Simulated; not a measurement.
Hf2Au:

```
Au Hf
1.0
    -1.61545    1.61545    5.80285
     1.61545   -1.61545    5.80285
     1.61545    1.61545   -5.80285
Au Hf
1 2
Direct
  0.00000 0.00000 0.00000
  0.66000 0.66000 0.00000
  0.34000 0.34000 0.00000
```

- Program: an electronic-structure code
- Task: single point
- Functional: PBE
- Potentials or basis: built-in PAW
- Cutoff: 420 eV (not typed: the program's choice for these potentials)
- k mesh: 12 × 12 × 12
- Occupations: fermi-dirac, width 0.05 eV
- Spin: no spin polarisation

On this cell: pressure 3.2 GPa; largest force 0.491 eV/Å; band gap on the k mesh none (metal or under the smearing width).

The same run follows on a disturbed copy (atoms moved at random, drawn with an rms of 0.05 Å):

```
Au Hf
1.0
    -1.61545    1.61545    5.80285
     1.61545   -1.61545    5.80285
     1.61545    1.61545   -5.80285
Au Hf
1 2
Direct
  0.00864 0.99296 0.99792
  0.65575 0.65808 0.99912
  0.34501 0.35718 0.02616
```

**Question.** What changes?

**Answer.** The energy (extrapolated to zero smearing) moves by +8.9 meV/atom; pressure 3.5 GPa; largest force 0.690 eV/Å; band gap on the k mesh none (metal or under the smearing width).

Forces in eV/Å, atoms in the order of the input:
```
Au   0.219 -0.059 -0.165
Hf   0.196  0.184  0.635
Hf  -0.415 -0.125 -0.471
```

Stress tensor (GPa, compression positive):
```
 3.46  0.01 -0.69
 0.01  3.49 -0.20
-0.69 -0.20  3.42
```

Of two timed runs behind this (PBE single point; inputs of 3 atoms), the shorter took 17 s of wall time and the longer 1.9 min, on 2 threads of Intel Xeon at 2.7 GHz. Launch command: `dft run input.yaml --threads 2 --pin off --max-ram 5120MiB --backend cpu --events-out ev --progress --plain --runs-dir out`. The hosts were shared, and the program was a development build.
